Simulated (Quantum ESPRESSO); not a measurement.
# ZrS2 (P-3m1) in Quantum ESPRESSO: settings compared, part 3 of 3

Quantum ESPRESSO 7.5. Earlier steps stand in the parts before.

## (4) Wannier functions, PBEsol

The input, pw.in:

```
&CONTROL
  calculation = 'scf'
  prefix = 'pwscf'
  outdir = './tmp'
  pseudo_dir = './pseudo'
  tprnfor = .true.
  tstress = .true.
  disk_io = 'low'
/
&SYSTEM
  ibrav = 0
  nat = 3
  ntyp = 2
  ecutwfc = 45
  ecutrho = 360
  nbnd = 19
  occupations = 'smearing'
  smearing = 'fd'
  degauss = 0.00367493
/
&ELECTRONS
  conv_thr = 6d-10
  electron_maxstep = 120
  mixing_beta = 0.5
/
ATOMIC_SPECIES
Zr    91.2240 zr_pbesol_v1.uspp.F.UPF
S     32.0600 s_pbesol_v1.4.uspp.F.UPF
CELL_PARAMETERS angstrom
   3.6913825498    0.0000000000    0.0000000000
  -1.8456912749    3.1968310632    0.0000000000
   0.0000000000    0.0000000000    6.0410770100
ATOMIC_POSITIONS crystal
Zr     0.0000000000    0.0000000000    0.0000000000
S      0.3333333333    0.6666666667    0.2379099700
S      0.6666666667    0.3333333333    0.7620900300
K_POINTS automatic
6 6 4 0 0 0
```

The input, nscf.in:

```
&CONTROL
  calculation = 'nscf'
  prefix = 'pwscf'
  outdir = './tmp'
  pseudo_dir = './pseudo'
  disk_io = 'low'
/
&SYSTEM
  ibrav = 0
  nat = 3
  ntyp = 2
  ecutwfc = 45
  ecutrho = 360
  nbnd = 32
  occupations = 'smearing'
  smearing = 'fd'
  degauss = 0.00367493
  nosym = .true.
  noinv = .true.
/
&ELECTRONS
  conv_thr = 1d-09
  electron_maxstep = 120
  mixing_beta = 0.5
  diago_full_acc = .true.
/
ATOMIC_SPECIES
Zr    91.2240 zr_pbesol_v1.uspp.F.UPF
S     32.0600 s_pbesol_v1.4.uspp.F.UPF
CELL_PARAMETERS angstrom
   3.6913825498    0.0000000000    0.0000000000
  -1.8456912749    3.1968310632    0.0000000000
   0.0000000000    0.0000000000    6.0410770100
ATOMIC_POSITIONS crystal
Zr     0.0000000000    0.0000000000    0.0000000000
S      0.3333333333    0.6666666667    0.2379099700
S      0.6666666667    0.3333333333    0.7620900300
K_POINTS crystal
75
  0.00000000   0.00000000   0.00000000 1.33333333e-02
  0.00000000   0.00000000   0.33333333 1.33333333e-02
  0.00000000   0.00000000   0.66666667 1.33333333e-02
  0.00000000   0.20000000   0.00000000 1.33333333e-02
  0.00000000   0.20000000   0.33333333 1.33333333e-02
  0.00000000   0.20000000   0.66666667 1.33333333e-02
[... 67 lines left out ...]
  0.80000000   0.80000000   0.33333333 1.33333333e-02
  0.80000000   0.80000000   0.66666667 1.33333333e-02
```

The input, pw2wan.in:

```
&INPUTPP
  prefix = 'pwscf'
  outdir = './tmp'
  seedname = 'w'
  write_mmn = .true.
  write_amn = .true.
  scdm_proj = .true.
  scdm_entanglement = 'erfc'
  scdm_mu = 10.37
  scdm_sigma = 2
/
```

The input, bands.in:

```
&CONTROL
  calculation = 'bands'
  prefix = 'pwscf'
  outdir = './tmp'
  pseudo_dir = './pseudo'
  disk_io = 'low'
/
&SYSTEM
  ibrav = 0
  nat = 3
  ntyp = 2
  ecutwfc = 45
  ecutrho = 360
  nbnd = 32
  occupations = 'smearing'
  smearing = 'fd'
  degauss = 0.00367493
/
&ELECTRONS
  conv_thr = 1d-08
  electron_maxstep = 120
  mixing_beta = 0.5
  diago_full_acc = .true.
/
ATOMIC_SPECIES
Zr    91.2240 zr_pbesol_v1.uspp.F.UPF
S     32.0600 s_pbesol_v1.4.uspp.F.UPF
CELL_PARAMETERS angstrom
   3.6913825498    0.0000000000    0.0000000000
  -1.8456912749    3.1968310632    0.0000000000
   0.0000000000    0.0000000000    6.0410770100
ATOMIC_POSITIONS crystal
Zr     0.0000000000    0.0000000000    0.0000000000
S      0.3333333333    0.6666666667    0.2379099700
S      0.6666666667    0.3333333333    0.7620900300
K_POINTS crystal
87
  0.00000000   0.00000000   0.00000000 1
  0.04166700   0.00000000   0.00000000 1
  0.08333300   0.00000000   0.00000000 1
  0.12500000   0.00000000   0.00000000 1
  0.16666700   0.00000000   0.00000000 1
  0.20833300   0.00000000   0.00000000 1
[... 79 lines left out ...]
  0.33333300   0.33333300   0.41666700 1
  0.33333300   0.33333300   0.50000000 1
```

The input, w.win:

```
num_wann = 17
num_bands = 28
auto_projections = true
dis_num_iter = 0
num_iter = 0
conv_tol = 1.0d-9
conv_window = 4
num_print_cycles = 40
fermi_energy = 6.8731
bands_plot = true
write_hr = true
mp_grid = 5 5 3
exclude_bands = 1-4
begin unit_cell_cart
ang
  3.6913825498   0.0000000000   0.0000000000
 -1.8456912749   3.1968310632   0.0000000000
  0.0000000000   0.0000000000   6.0410770100
end unit_cell_cart
begin atoms_frac
Zr   0.0000000000   0.0000000000   0.0000000000
S    0.3333333333   0.6666666667   0.2379099700
S    0.6666666667   0.3333333333   0.7620900300
end atoms_frac
begin kpoint_path
G   0.0000000000   0.0000000000   0.0000000000  M   0.5000000000   0.0000000000   0.0000000000
M   0.5000000000   0.0000000000   0.0000000000  K   0.3333333333   0.3333333333   0.0000000000
K   0.3333333333   0.3333333333   0.0000000000  G   0.0000000000   0.0000000000   0.0000000000
G   0.0000000000   0.0000000000   0.0000000000  A   0.0000000000   0.0000000000   0.5000000000
A   0.0000000000   0.0000000000   0.5000000000  L   0.5000000000   0.0000000000   0.5000000000
L   0.5000000000   0.0000000000   0.5000000000  H   0.3333333333   0.3333333333   0.5000000000
H   0.3333333333   0.3333333333   0.5000000000  A   0.0000000000   0.0000000000   0.5000000000
L   0.5000000000   0.0000000000   0.5000000000  M   0.5000000000   0.0000000000   0.0000000000
K   0.3333333333   0.3333333333   0.0000000000  H   0.3333333333   0.3333333333   0.5000000000
end kpoint_path
bands_num_points = 12
begin kpoints
  0.00000000   0.00000000   0.00000000
  0.00000000   0.00000000   0.33333333
  0.00000000   0.00000000   0.66666667
  0.00000000   0.20000000   0.00000000
  0.00000000   0.20000000   0.33333333
  0.00000000   0.20000000   0.66666667
[... 67 lines left out ...]
  0.80000000   0.80000000   0.33333333
  0.80000000   0.80000000   0.66666667
end kpoints
```

Potentials or basis: GBRV 1.5 PBEsol.

Run with:

```bash
$ OMP_NUM_THREADS=1 pw.x -in pw.in > pw.out
$ OMP_NUM_THREADS=1 pw.x -in nscf.in > nscf.out
$ wannier90.x -pp w
$ OMP_NUM_THREADS=1 pw2wannier90.x -in pw2wan.in > pw2wan.out
$ wannier90.x w
$ OMP_NUM_THREADS=1 pw.x -in bands.in > bands.out
```

pw.out:

```text
This program is part of the open-source Quantum ESPRESSO suite
     for quantum simulation of materials; please cite
[... 9 lines left out ...]
     --------------------
     sticks:   dense  smooth     PW     G-vecs:    dense   smooth      PW
     Sum        1201     595    187                55521    19591    3285

     Using Slab Decomposition

     bravais-lattice index     =            0
     lattice parameter (alat)  =       6.9757  a.u.
     unit-cell volume          =     481.0827 (a.u.)^3
     number of atoms/cell      =            3
     number of atomic types    =            2
     number of electrons       =        24.00
     number of Kohn-Sham states=           19
     kinetic-energy cutoff     =      45.0000  Ry
     charge density cutoff     =     360.0000  Ry
     scf convergence threshold =      6.0E-10
     mixing beta               =       0.5000
     number of iterations used =            8  plain     mixing
     Exchange-correlation= SLA  PW   PSX  PSC
                           (   1   4  10   8   0   0   0)

     celldm(1)=   6.975702  celldm(2)=   0.000000  celldm(3)=   0.000000
     celldm(4)=   0.000000  celldm(5)=   0.000000  celldm(6)=   0.000000

     crystal axes: (cart. coord. in units of alat)
               a(1) = (   1.000000   0.000000   0.000000 )
               a(2) = (  -0.500000   0.866025   0.000000 )
               a(3) = (   0.000000   0.000000   1.636535 )

     reciprocal axes: (cart. coord. in units 2 pi/alat)
               b(1) = (  1.000000  0.577350 -0.000000 )
               b(2) = (  0.000000  1.154701  0.000000 )
               b(3) = (  0.000000 -0.000000  0.611047 )

     PseudoPot. # 1 for Zr read from file:
     zr_pbesol_v1.uspp.F.UPF
     Pseudo is Ultrasoft + core correction, Zval = 12.0
     Generated by new atomic code, or converted to UPF format
     Using radial grid of  887 points,  6 beta functions with:
                l(1) =   0
                l(2) =   0
                l(3) =   1
                l(4) =   1
                l(5) =   2
                l(6) =   2
     Q(r) pseudized with  6 coefficients,  rinner =    1.200   1.200   1.200
                                                       1.200   1.200

     PseudoPot. # 2 for S  read from file:
     s_pbesol_v1.4.uspp.F.UPF
     Pseudo is Ultrasoft + core correction, Zval =  6.0
     Generated by new atomic code, or converted to UPF format
     Using radial grid of  907 points,  6 beta functions with:
                l(1) =   0
                l(2) =   0
                l(3) =   1
                l(4) =   1
                l(5) =   2
                l(6) =   2
     Q(r) pseudized with  8 coefficients,  rinner =    1.300   1.300   1.300
                                                       1.300   1.300

     atomic species   valence    mass     pseudopotential
     Zr               12.00    91.22400     Zr( 1.00)
     S                 6.00    32.06000     S ( 1.00)

     12 Sym. Ops., with inversion, found

   Cartesian axes

     site n.     atom                  positions (alat units)
         1        Zr     tau(   1) = (   0.0000000   0.0000000   0.0000000  )
         2        S      tau(   2) = (  -0.0000000   0.5773503   0.3893480  )
         3        S      tau(   3) = (   0.5000000   0.2886751   1.2471871  )

     number of k points=    24  Fermi-Dirac smearing, width (Ry)=  0.0037
                       cart. coord. in units 2pi/alat
        k(    1) = (   0.0000000   0.0000000   0.0000000), wk =   0.0138889
        k(    2) = (   0.0000000   0.0000000   0.1527618), wk =   0.0277778
        k(    3) = (   0.0000000   0.0000000  -0.3055235), wk =   0.0138889
        k(    4) = (   0.0000000   0.1924501   0.0000000), wk =   0.0833333
        k(    5) = (   0.0000000   0.1924501   0.1527618), wk =   0.0833333
        k(    6) = (   0.0000000   0.1924501  -0.3055235), wk =   0.0833333
[... 16 lines left out ...]
        k(   23) = (   0.0000000   0.3849002  -0.1527618), wk =   0.0833333
[... 57 lines left out ...]

     End of self-consistent calculation

          k = 0.0000 0.0000 0.0000 (  2491 PWs)   bands (ev):

   -42.4792 -20.5705 -20.4206 -20.4206  -6.1572  -4.7391   2.1577   3.6331
     3.6331   6.3340   6.3340   6.3663   7.9469   7.9469   8.7866  11.4100
    11.4100  11.9897  12.1577

          k = 0.0000 0.0000 0.1528 (  2448 PWs)   bands (ev):

   -42.4792 -20.5707 -20.4206 -20.4206  -6.0730  -4.8755   2.5240   3.6467
     3.6467   5.6176   6.2842   6.2842   7.9337   7.9337   8.9965  11.5527
    11.5527  12.3031  12.7164

          k = 0.0000 0.0000-0.3055 (  2472 PWs)   bands (ev):

   -42.4792 -20.5709 -20.4206 -20.4206  -5.9675  -5.0312   3.0634   3.6606
     3.6606   4.8035   6.2354   6.2354   7.9202   7.9202   9.1034  11.7042
    11.7042  12.5268  13.7701
[... 25 lines left out ...]
          k = 0.0000 0.3849 0.1528 (  2464 PWs)   bands (ev):

   -42.4659 -20.6102 -20.5288 -20.4616  -5.3530  -4.8551   2.5388   3.1843
     3.9132   4.0624   5.3837   5.8822   7.5870   9.3770   9.8568  11.1976
    11.5025  13.3291  13.7797

          k = 0.0000 0.3849-0.3055 (  2444 PWs)   bands (ev):

   -42.4659 -20.6102 -20.5289 -20.4616  -5.2737  -4.9466   2.5436   3.1333
     3.9140   4.3559   5.3675   5.6322   7.5771   9.4147   9.7257  11.4039
    11.5117  13.0852  13.9889

          k = 0.0000-0.5774 0.0000 (  2436 PWs)   bands (ev):

   -42.4615 -20.6712 -20.5150 -20.4752  -5.1840  -4.7500   2.0950   3.8243
     3.9621   4.0383   4.7402   5.2428   7.5475   9.6191   9.8755  12.0980
    12.3140  12.9781  14.2293

          k = 0.0000-0.5774 0.1528 (  2428 PWs)   bands (ev):

   -42.4615 -20.6711 -20.5151 -20.4752  -5.2186  -4.7056   2.0468   3.4761
     3.9024   4.1699   5.1973   5.3434   7.4815   9.6154   9.8761  11.8883
    12.2658  12.7793  13.7773

          k = 0.0000-0.5774-0.3055 (  2440 PWs)   bands (ev):

   -42.4615 -20.6711 -20.5152 -20.4752  -5.2482  -4.6662   1.9921   3.3181
     3.8494   4.1955   5.4386   5.6176   7.3747   9.6112   9.8758  11.7017
    12.1312  12.7538  13.5080

          k = 0.1667 0.2887 0.0000 (  2461 PWs)   bands (ev):

   -42.4681 -20.5664 -20.5368 -20.4669  -5.4535  -4.8944   3.1402   3.2933
     3.5117   4.2055   4.8091   5.9476   8.2913   8.8343   9.7037  10.8113
    11.8212  14.4649  15.1329

          k = 0.1667 0.2887 0.1528 (  2457 PWs)   bands (ev):

   -42.4681 -20.5664 -20.5369 -20.4669  -5.3919  -4.9647   2.9064   3.3249
     3.7275   4.3343   4.8113   5.8701   8.3537   8.6981   9.7902  10.9150
    11.4338  14.5846  15.0146

          k = 0.1667 0.2887-0.3055 (  2454 PWs)   bands (ev):
[... 41 lines left out ...]
          k = 0.0000 0.1925-0.1528 (  2458 PWs)   bands (ev):

   -42.4748 -20.5572 -20.4844 -20.4343  -5.8024  -4.9246   2.7965   3.3544
     3.8245   4.9235   5.6516   5.9415   7.9629   8.6665   9.2618  10.8542
    11.5867  13.5472  13.8521

          k = 0.0000 0.3849-0.1528 (  2464 PWs)   bands (ev):

   -42.4659 -20.6102 -20.5288 -20.4616  -5.2399  -4.9914   2.7377   3.3171
     3.9814   4.0670   5.2513   5.2650   7.6749   9.3953   9.5992  11.7609
    11.9475  13.1264  14.8658

          k =-0.1667 0.4811-0.1528 (  2448 PWs)   bands (ev):

   -42.4615 -20.6383 -20.5170 -20.5074  -5.0674  -4.8747   2.5044   3.2317
     4.0045   4.3032   4.4968   5.1167   8.2576   9.2319   9.7437  11.2965
    12.4648  13.4664  14.8788

     the Fermi energy is     6.8924 ev

!    total energy              =    -147.49806760 Ry
     estimated scf accuracy    <          1.5E-11 Ry
     smearing contrib. (-TS)   =      -0.00000031 Ry
     internal energy E=F+TS    =    -147.49806730 Ry

     The total energy is F=E-TS. E is the sum of the following terms:
     one-electron contribution =     -55.21477648 Ry
     hartree contribution      =      35.27581321 Ry
     xc contribution           =     -34.34200230 Ry
     ewald contribution        =     -93.21710172 Ry

     convergence has been achieved in  11 iterations

     negative rho (up, down):  6.317E-02 0.000E+00

     Forces acting on atoms (cartesian axes, Ry/au):

     atom    1 type  1   force =     0.00000000    0.00000000    0.00000000
     atom    2 type  2   force =     0.00000000    0.00000000   -0.00650434
     atom    3 type  2   force =     0.00000000    0.00000000    0.00650434

     Total force =     0.009199     Total SCF correction =     0.000010

     Computing stress (Cartesian axis) and pressure

     negative rho (up, down):  6.317E-02 0.000E+00
          total   stress  (Ry/bohr**3)                   (kbar)     P=      -25.45
  -0.00021018   0.00000000   0.00000000          -30.92        0.00        0.00
   0.00000000  -0.00021018   0.00000000            0.00      -30.92        0.00
   0.00000000   0.00000000  -0.00009864            0.00        0.00      -14.51

=------------------------------------------------------------------------------=
   JOB DONE.
=------------------------------------------------------------------------------=
```

It took 3.5 min on 1 thread of Arm Neoverse V2, shared host; peak memory 0.24 GiB.

What came out:

```
Free energy                   : -2006.8134 eV
Pressure                      : -2.5 GPa
Largest force                 : 0.167 eV/Å
Band gap on the k mesh        : 1.00 eV, indirect (least direct gap 1.58 eV)
Band gap along the path       : 0.95 eV, indirect (least direct gap 1.58 eV)
Total Wannier spread          : 90.95 Å² over 17 functions
RMS miss of the Wannier bands : 0.025 eV
```

Forces on the atoms (eV/Å):
```
Zr   0.000  0.000  0.000
S    0.000  0.000 -0.167
S    0.000  0.000  0.167
```

Stress tensor (GPa, compression positive):
```
-3.09  0.00  0.00
 0.00 -3.09  0.00
 0.00  0.00 -1.45
```

Levels at the corners of the path, in eV from the valence-band top:
| point | band 8 | band 9 | band 10 | band 11 | band 12 | band 13 | band 14 | band 15 | band 16 | band 17 |
| --- | --- | --- | --- | --- | --- | --- | --- | --- | --- | --- |
| Γ | -2.79 | -2.79 | -0.09 | -0.09 | -0.05 | 1.53 | 1.53 | 2.37 | 4.99 | 4.99 |
| M | -2.60 | -2.46 | -2.38 | -1.68 | -1.18 | 1.13 | 3.20 | 3.45 | 5.68 | 5.89 |
| K | -3.31 | -3.31 | -2.00 | -2.00 | -1.44 | 2.13 | 3.14 | 3.14 | 4.96 | 4.96 |
| Γ | -2.79 | -2.79 | -0.09 | -0.09 | -0.05 | 1.53 | 1.53 | 2.37 | 4.99 | 4.99 |
| A | -2.76 | -2.76 | -1.62 | -0.19 | -0.19 | 1.50 | 1.50 | 2.68 | 5.28 | 5.28 |
| L | -3.10 | -2.57 | -2.23 | -0.98 | -0.80 | 0.95 | 3.19 | 3.45 | 5.28 | 5.71 |
| H | -3.44 | -3.08 | -1.88 | -1.76 | -1.76 | 2.23 | 2.88 | 2.88 | 5.48 | 5.48 |
| A | -2.76 | -2.76 | -1.62 | -0.19 | -0.19 | 1.50 | 1.50 | 2.68 | 5.28 | 5.28 |
| L | -3.10 | -2.57 | -2.23 | -0.98 | -0.80 | 0.95 | 3.19 | 3.45 | 5.28 | 5.71 |
| M | -2.60 | -2.46 | -2.38 | -1.68 | -1.18 | 1.13 | 3.20 | 3.45 | 5.68 | 5.89 |
| K | -3.31 | -3.31 | -2.00 | -2.00 | -1.44 | 2.13 | 3.14 | 3.14 | 4.96 | 4.96 |
| H | -3.44 | -3.08 | -1.88 | -1.76 | -1.76 | 2.23 | 2.88 | 2.88 | 5.48 | 5.48 |

Wannier functions:
```
function  nearest atom  distance (Å)  spread (Å²)  on-site energy from the reference level (eV)
       1           2 S          0.72         7.46                                         -0.30
       2           3 S          0.50         1.90                                         -3.94
       3           3 S          0.46         2.01                                         -3.53
       4           2 S          0.48         9.72                                          1.39
       5           3 S          0.44         2.10                                         -3.42
       6           2 S          0.74         7.50                                          0.05
       7           3 S          0.52         1.45                                         -3.53
       8           2 S          0.61         5.85                                         -0.31
       9          1 Zr          0.05         2.48                                          1.47
      10          1 Zr          0.09         2.37                                          1.28
      11          1 Zr          0.16         2.32                                          1.45
      12          1 Zr          0.03         3.61                                          3.14
      13          1 Zr          0.06         3.84                                          3.29
      14          1 Zr          0.05         8.47                                          3.94
      15           2 S          0.84        10.46                                          1.87
      16           2 S          0.68         9.26                                          2.10
      17           2 S          0.75        10.14                                          2.48
```

Parts of the spread (Å²): invariant 35.72, diagonal 3.251, off-diagonal 51.97, total 90.95. Against the direct bands the interpolation misses by 25 meV (root mean square) and 83 meV at most, for states up to 1 eV over the reference level.

Caveat: this functional lacks dispersion, which binds the layers, so the pressure and a relaxed spacing across them are unreliable.

## (5) Overview

```tsv
task	level	potentials or basis	cell	k mesh	cutoff (eV)	form of the LDA correlation	q mesh	iterations	k mesh for the Wannier functions	mesh quality	pressure (GPa)
phonons	LDA	JTH 2.0 LDA	relaxed	6 × 6 × 4, shifted	490	PW92	-	-	-	not flagged	0.0
phonon dispersion	PBEsol	GBRV 1.5 PBEsol	relaxed	4 × 4 × 2, shifted	612	-	2 × 2 × 2	-	-	coarse	0.0
Wannier functions	PBEsol	GBRV 1.5 PBEsol	as given	6 × 6 × 4	612	-	-	0	5 × 5 × 3	not flagged	-2.5
```

Alike in all rows: no spin polarisation; smearing fermi-dirac 0.05 eV.

Caveats: some runs use coarse meshes; the layers were relaxed without a dispersion term, so their spacing and the soft interlayer modes are unreliable (some runs); the shifted mesh misses Γ, where the gap is smaller or closed, so treating the crystal as an insulator may be wrong and the dielectric response too small (some runs); this functional lacks dispersion, which binds the layers, so the pressure and a relaxed spacing across them are unreliable (some runs); the cutoff is low for these files, which shifts pressure and relaxed volume (some runs).

Absolute energies hang on the potentials; compare differences alone.

## (6) Comparison with measurements

Step 4. A measured gap of ZrS2 is 1.68 eV (indirect; quoted in “Stress-Tuned Optical Transitions in Layered 1T-MX2 (M= Hf, Zr, Sn; X= S, Se) Crystals”, 2022, arxiv:2210.12074); the calculated 0.95 eV misses it by -0.73 eV. Spin-orbit coupling on Zr is left out. The value is that of PBEsol, without temperature or zero-point motion. Semilocal functionals fall short of measured gaps as a rule. The cell is a database's relaxed one, not the measured one, which moves gaps too.
